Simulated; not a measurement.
MoPt:

```xyz
2
Lattice="2.8215 0.0000 0.0000 -1.4107 2.4435 0.0000 0.0000 0.0000 4.5271" Properties=species:S:1:pos:R:3 pbc="T T T"
Pt    0.0000    1.6290    2.2635
Mo    1.4107    0.8145    0.0000
```

The cell comes from a database or a generator and needn't be the stable form of this composition.

Base run:

| Quantity | Value |
| --- | --- |
| Program | unnamed code |
| Functional | PBEsol |
| Potentials or basis | all-electron LAPW, scalar-relativistic |
| Cutoff | 259 eV |
| Density cutoff | 1038 eV |
| Basis error allowed | 0.001 eV/atom |
| k mesh | 11 × 11 × 6 |
| Occupations | fermi-dirac, width 0.05 eV |
| Spin | no spin polarisation |

Its results: pressure -10.9 GPa.

Q: The run is repeated on the same cell with these changes: functional from PBEsol to LDA. What comes out?

A: Pressure -15.7 GPa.

LDA binds more tightly than PBEsol, so the same cell stands under less pressure.

Not every run made on this cell is shown here.

Wall time of the runs with 2 atoms in the input: PBEsol band structure, 64 s; LDA band structure, 64 s. They ran on one thread of Arm Neoverse V1. Each time covers all that its run computed. The hosts were shared with other jobs. The program was a development build.
